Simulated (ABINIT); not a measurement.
# CdTe (P6_3mc) in ABINIT: equation of state

How stiff is CdTe in PBE, and what volume does it want? The cell is scaled to several volumes.

All numbers are computed with ABINIT 10.8.3 (patched build); they aren't measurements. Logs are shortened: lines on timing, memory, paths and dates and some standing lists are left out, and cuts for length are marked. The log counts tension as positive stress, the text compression.

### Step 1. Starting point

It takes space group P6_3mc (No. 186, hexagonal). Conventional cell: a = 4.633 Å, b = 4.633 Å, c = 7.602 Å, α = 90.00°, β = 90.00°, γ = 120.00°. Around Te (site symmetry 3m) lie 4 Cd at 2.84 to 2.85 Å. Cd (site symmetry 3m) is surrounded by 4 Te at 2.84 to 2.85 Å.

Measurements of this composition are mostly on another form, of space group No. 216.

### Step 2. Equation of state, PBE

run.abi

```
ndtset 7
getwfk -1
scalecart1 3*0.9795861087
scalecart2 3*0.9864848297
scalecart3 3*0.9932883884
scalecart4 3*1.0000000000
scalecart5 3*1.0066227096
scalecart6 3*1.0131594038
scalecart7 3*1.0196128224

pp_dirpath "./"
pseudos "Te.GGA_PBE-JTH.xml, Cd.GGA_PBE-JTH.xml"

acell 3*1.0
rprim
     8.7556059837     0.0000000000     0.0000000000
    -4.3778029918     7.5825772073     0.0000000000
     0.0000000000     0.0000000000    14.3665147012
ntypat 2
znucl 52 48
natom 4
typat 1 1 2 2
xred
     0.6666666667     0.3333333333     0.8746354400
     0.3333333333     0.6666666667     0.3746354400
     0.6666666667     0.3333333333     0.5003645600
     0.3333333333     0.6666666667     0.0003645600

ecut 22.0
pawecutdg 44.0

kptopt 1
ngkpt 7 7 4
nshiftk 1
shiftk 0.0 0.0 0.0

ixc 11

nband 22
occopt 3
tsmear 0.00183747

nstep 100
tolvrs 1.0e-9

iomode 3
prtwf 1
prtden 0
prteig 0
prtebands 0
enunit 2
```

Potentials or basis: JTH PAW PBE v2.0.

The run is started by

```sh
> abinit run.abi > log 2>&1
```

run.abo:

```text
.Version 10.8.3 of ABINIT
 DATASET    1 : space group P6_3 m c (#186); Bravais hP (primitive hexag.)
================================================================================
 Values of the parameters that define the memory need for DATASET  1.
     intxc =       0    ionmov =       0      iscf =      17    lmnmax =      18
     lnmax =       6     mgfft =      60  mpssoang =       3    mqgrid =    4203
     natom =       4  nloc_mem =       2    nspden =       1   nspinor =       1
    nsppol =       1      nsym =      12    n1xccc =       1    ntypat =       2
    occopt =       3   xclevel =       2
       mpw =        4444          nfft =       96000          nkpt =          24
 PAW method is used; the additional fine FFT grid is defined by:
   mgfftf=        90    nfftf =    262440
================================================================================
================================================================================
[... 71 lines left out ...]
 DATASET    7 : space group P6_3 m c (#186); Bravais hP (primitive hexag.)
================================================================================
 Values of the parameters that define the memory need for DATASET  7.
     intxc =       0    ionmov =       0      iscf =      17    lmnmax =      18
     lnmax =       6     mgfft =      64  mpssoang =       3    mqgrid =    4374
     natom =       4  nloc_mem =       2    nspden =       1   nspinor =       1
    nsppol =       1      nsym =      12    n1xccc =       1    ntypat =       2
    occopt =       3   xclevel =       2
       mpw =        5014          nfft =      102400          nkpt =          24
 PAW method is used; the additional fine FFT grid is defined by:
   mgfftf=        90    nfftf =    262440
================================================================================
================================================================================

--------------------------------------------------------------------------------
------------- Echo of variables that govern the present computation ------------
--------------------------------------------------------------------------------
 -outvars: echo values of preprocessed input variables --------
            acell      1.0000000000E+00  1.0000000000E+00  1.0000000000E+00 Bohr
              amu      1.27600000E+02  1.12411000E+02
             ecut      2.20000000E+01 Hartree
           enunit           2
           getwfk          -1
              ixc          11
           jdtset        1    2    3    4    5    6    7
         kptrlatt        7    0    0      0    7    0      0    0    4
          kptrlen1     5.62929529E+01
          kptrlen2     5.66893952E+01
          kptrlen3     5.70803689E+01
          kptrlen4     5.74660588E+01
          kptrlen5     5.78466398E+01
          kptrlen6     5.82222779E+01
          kptrlen7     5.85931304E+01
            natom           4
            nband          22
           ndtset           7
            ngfft1         40      40      60
            ngfft2         40      40      60
            ngfft3         40      40      64
            ngfft4         40      40      64
            ngfft5         40      40      64
            ngfft6         40      40      64
            ngfft7         40      40      64
          ngfftdg          54      54      90
             nkpt          24
            nstep         100
             nsym          12
           ntypat           2
           occopt           3
        pawecutdg      4.40000000E+01 Hartree
         pawxcdev           0
           prtden           0
        prtebands           0
           prteig           0
            rprim1     8.5768699949E+00  0.0000000000E+00  0.0000000000E+00
                      -4.2884349974E+00  7.4277873004E+00  0.0000000000E+00
                       0.0000000000E+00  0.0000000000E+00  1.4073238232E+01
            rprim2     8.6372724778E+00  0.0000000000E+00  0.0000000000E+00
                      -4.3186362388E+00  7.4800973850E+00  0.0000000000E+00
                       0.0000000000E+00  0.0000000000E+00  1.4172348808E+01
            rprim3     8.6968417570E+00  0.0000000000E+00  0.0000000000E+00
                      -4.3484208785E+00  7.5316858942E+00  0.0000000000E+00
                       0.0000000000E+00  0.0000000000E+00  1.4270092234E+01
            rprim4     8.7556059837E+00  0.0000000000E+00  0.0000000000E+00
                      -4.3778029918E+00  7.5825772073E+00  0.0000000000E+00
                       0.0000000000E+00  0.0000000000E+00  1.4366514701E+01
            rprim5     8.8135918195E+00  0.0000000000E+00  0.0000000000E+00
                      -4.4067959097E+00  7.6327944142E+00  0.0000000000E+00
                       0.0000000000E+00  0.0000000000E+00  1.4461659956E+01
            rprim6     8.8708245384E+00  0.0000000000E+00  0.0000000000E+00
                      -4.4354122691E+00  7.6823594026E+00  0.0000000000E+00
                       0.0000000000E+00  0.0000000000E+00  1.4555569469E+01
            rprim7     8.9273281289E+00  0.0000000000E+00  0.0000000000E+00
                      -4.4636640644E+00  7.7312929474E+00  0.0000000000E+00
                       0.0000000000E+00  0.0000000000E+00  1.4648282603E+01
          spgroup         186
           tolvrs      1.00000000E-09
           tsmear      1.83747000E-03 Hartree
            typat      1  1  2  2
           useylm           1
           xangst1     2.2693420696E+00  1.3102052547E+00  6.5136173672E+00
                       1.7279291602E-11  2.6204105094E+00  2.7899988918E+00
                       2.2693420696E+00  1.3102052547E+00  3.7263334401E+00
                       1.7279291602E-11  2.6204105094E+00  2.7149647028E-03
           xangst2     2.2853238783E+00  1.3194323563E+00  6.5594894233E+00
                       1.7400902761E-11  2.6388647125E+00  2.8096474187E+00
                       2.2853238783E+00  1.3194323563E+00  3.7525760894E+00
                       1.7400902761E-11  2.6388647125E+00  2.7340848024E-03
           xangst3     2.3010852308E+00  1.3285321774E+00  6.6047287113E+00
                       1.7520756641E-11  2.6570643548E+00  2.8290249099E+00
                       2.3010852308E+00  1.3285321774E+00  3.7784567426E+00
                       1.7520756641E-11  2.6570643548E+00  2.7529411557E-03
           xangst4     2.3166335755E+00  1.3375090184E+00  6.6493566103E+00
                       1.7639782750E-11  2.6750180369E+00  2.8481405229E+00
                       2.3166335755E+00  1.3375090184E+00  3.8039876301E+00
                       1.7639782750E-11  2.6750180369E+00  2.7715426737E-03
           xangst5     2.3319759670E+00  1.3463669522E+00  6.6933933682E+00
                       1.7755770882E-11  2.6927339045E+00  2.8670029305E+00
                       2.3319759670E+00  1.3463669522E+00  3.8291803355E+00
                       1.7755770882E-11  2.6927339045E+00  2.7898977959E-03
           xangst6     2.3471190922E+00  1.3551098397E+00  6.7368581789E+00
                       1.7870866813E-11  2.7102196794E+00  2.8856203541E+00
[... 16 lines left out ...]
                       4.3484208785E+00  2.5105619647E+00  7.1402484221E+00
                       3.3109431571E-11  5.0211239294E+00  5.2023048250E-03
            xcart4     4.3778029919E+00  2.5275257358E+00  1.2565462907E+01
                       3.3334358318E-11  5.0550514715E+00  5.3822055564E+00
                       4.3778029919E+00  2.5275257358E+00  7.1884948072E+00
                       3.3334358318E-11  5.0550514715E+00  5.2374565995E-03
            xcart5     4.4067959098E+00  2.5442648047E+00  1.2648680319E+01
                       3.3553544122E-11  5.0885296094E+00  5.4178503408E+00
                       4.4067959098E+00  2.5442648047E+00  7.2361021208E+00
                       3.3553544122E-11  5.0885296094E+00  5.2721427536E-03
            xcart6     4.4354122692E+00  2.5607864675E+00  1.2730816907E+01
                       3.3771043909E-11  5.1215729351E+00  5.4530321726E+00
                       4.4354122692E+00  2.5607864675E+00  7.2830911131E+00
                       3.3771043909E-11  5.1215729351E+00  5.3063784057E-03
            xcart7     4.4636640644E+00  2.5770976491E+00  1.2811907099E+01
                       3.3987018249E-11  5.1541952983E+00  5.4877657980E+00
                       4.4636640644E+00  2.5770976491E+00  7.3294814792E+00
                       3.3987018249E-11  5.1541952983E+00  5.3401779056E-03
             xred      6.6666666667E-01  3.3333333333E-01  8.7463544000E-01
                       3.3333333333E-01  6.6666666667E-01  3.7463544000E-01
                       6.6666666667E-01  3.3333333333E-01  5.0036456000E-01
                       3.3333333333E-01  6.6666666667E-01  3.6456000000E-04
            znucl       52.00000   48.00000

================================================================================

 chkinp: Checking input parameters for consistency, jdtset=   1.

 chkinp: Checking input parameters for consistency, jdtset=   2.

 chkinp: Checking input parameters for consistency, jdtset=   3.

 chkinp: Checking input parameters for consistency, jdtset=   4.
[... 48 lines left out ...]
- pspini: atom type   2  psp file is ./Cd.GGA_PBE-JTH.xml
 Pseudopotential format is: paw10
 basis_size (lnmax)=  6 (lmn_size= 18), orbitals=   0   0   1   1   2   2
 Spheres core radius: rc_sph= 2.50233826
 Shapefunction is BESSEL type: shapef(r,l)=aa(1,l)*jl(q(1,l)*r)+aa(2,l)*jl(q(2,l)*r)
 Radius for shape functions =  2.31074885
 Compensation charge density is not taken into account in XC energy/potential

   9.79188531E+03                                ecore*ucvol(ha*bohr**3)
--------------------------------------------------------------------------------

[... 7 lines left out ...]

     iter   Etot(hartree)      deltaE(h)  residm     nres2
 ETOT  1  -111.55671560038    -1.116E+02 2.052E-01 4.993E+00
 ETOT  2  -111.81368208025    -2.570E-01 9.810E-03 1.621E+00
 ETOT  3  -111.80758071588     6.101E-03 2.572E-03 1.706E-01
 ETOT  4  -111.80804003471    -4.593E-04 2.275E-03 1.610E-02
 ETOT  5  -111.80830108219    -2.610E-04 1.873E-03 1.042E-03
 ETOT  6  -111.80836705135    -6.597E-05 6.002E-04 3.823E-04
 ETOT  7  -111.80839929505    -3.224E-05 3.477E-04 1.130E-04
 ETOT  8  -111.80840757197    -8.277E-06 1.298E-04 9.697E-06
 ETOT  9  -111.80841073369    -3.162E-06 1.568E-04 6.746E-06
 ETOT 10  -111.80841187086    -1.137E-06 9.490E-05 2.371E-07
[... 1539 lines left out ...]
 Cartesian components of stress tensor (hartree/bohr^3)
  sigma(1 1)=  3.41206805E-05  sigma(3 2)=  0.00000000E+00
  sigma(2 2)=  3.41206807E-05  sigma(3 1)=  0.00000000E+00
  sigma(3 3)=  3.49071178E-05  sigma(2 1)= -6.33936407E-14

-Cartesian components of stress tensor (GPa)         [Pressure= -1.0116E+00 GPa]
- sigma(1 1)=  1.00386508E+00  sigma(3 2)=  0.00000000E+00
- sigma(2 2)=  1.00386509E+00  sigma(3 1)=  0.00000000E+00
- sigma(3 3)=  1.02700286E+00  sigma(2 1)= -1.86510530E-09

== END DATASET(S) ==============================================================
================================================================================

 -outvars: echo values of variables after computation  --------
            acell      1.0000000000E+00  1.0000000000E+00  1.0000000000E+00 Bohr
           etotal1    -1.1180841263E+02
           etotal2    -1.1181058919E+02
           etotal3    -1.1181211344E+02
           etotal4    -1.1181305515E+02
           etotal5    -1.1181347700E+02
           etotal6    -1.1181343375E+02
           etotal7    -1.1181297523E+02
            fcart1    -3.1394264164E-29 -5.4376460598E-29 -1.8203079018E-04
                       9.4182792491E-29  1.6312938179E-28 -1.8203079018E-04
                      -3.1394264164E-29 -5.4376460598E-29  1.8203079018E-04
                      -3.1394264164E-29 -5.4376460598E-29  1.8203079018E-04
            fcart2     9.3524150017E-29 -5.3996193189E-29 -1.2014136729E-04
                      -3.1174716672E-29  1.7998731063E-29 -1.2014136729E-04
                      -3.1174716672E-29  1.7998731063E-29  1.2014136729E-04
                      -3.1174716672E-29  1.7998731063E-29  1.2014136729E-04
            fcart3    -2.1672829159E-28 -1.2512813749E-28 -7.1886619801E-05
                      -9.2883553538E-29 -5.3626344638E-29 -7.1886619801E-05
                       1.5480592256E-28  8.9377241064E-29  7.1886619801E-05
                       1.5480592256E-28  8.9377241064E-29  7.1886619801E-05
            fcart4     1.8452031040E-28  1.0653285088E-28 -1.6911820968E-05
                       1.8452031040E-28  1.0653285088E-28 -1.6911820968E-05
                      -1.8452031040E-28 -1.0653285088E-28  1.6911820968E-05
[... 58 lines left out ...]
                       2.3010852308E+00  1.3285321774E+00  3.7784567426E+00
                       1.7520756641E-11  2.6570643548E+00  2.7529411557E-03
           xangst4     2.3166335755E+00  1.3375090184E+00  6.6493566103E+00
                       1.7639782750E-11  2.6750180369E+00  2.8481405229E+00
                       2.3166335755E+00  1.3375090184E+00  3.8039876301E+00
                       1.7639782750E-11  2.6750180369E+00  2.7715426737E-03
           xangst5     2.3319759670E+00  1.3463669522E+00  6.6933933682E+00
                       1.7755770882E-11  2.6927339045E+00  2.8670029305E+00
                       2.3319759670E+00  1.3463669522E+00  3.8291803355E+00
                       1.7755770882E-11  2.6927339045E+00  2.7898977959E-03
           xangst6     2.3471190922E+00  1.3551098397E+00  6.7368581789E+00
                       1.7870866813E-11  2.7102196794E+00  2.8856203541E+00
                       2.3471190922E+00  1.3551098397E+00  3.8540458394E+00
                       1.7870866813E-11  2.7102196794E+00  2.8080145228E-03
           xangst7     2.3620692984E+00  1.3637413453E+00  6.7797692606E+00
                       1.7985155512E-11  2.7274826905E+00  2.9040005971E+00
                       2.3620692984E+00  1.3637413453E+00  3.8785945639E+00
                       1.7985155512E-11  2.7274826905E+00  2.8259004479E-03
             xred      6.6666666667E-01  3.3333333333E-01  8.7463544000E-01
                       3.3333333333E-01  6.6666666667E-01  3.7463544000E-01
                       6.6666666667E-01  3.3333333333E-01  5.0036456000E-01
                       3.3333333333E-01  6.6666666667E-01  3.6456000000E-04
 Calculation completed.
```

It took 12 min on 1 thread of Arm Neoverse V2, shared host; peak memory 0.28 GiB.

What came out:

- Equilibrium volume: 36.32 Å³/atom
- Bulk modulus at fixed shape and positions: 35 GPa
- Pressure derivative of the bulk modulus: 4.8

Energy against volume, from the lowest point:
```tsv
volume (Å³/atom)	energy (meV/atom)
33.214	34.45
33.921	19.65
34.628	9.28
35.334	2.87
36.041	0.00
36.748	0.29
37.454	3.41
```

Caveat: pressures at fixed basis lie under the slope of the energies; the cell was scaled at fixed shape and fractional positions, which overstates the stiffness of a crystal with free parameters, most of all of layers and chains.
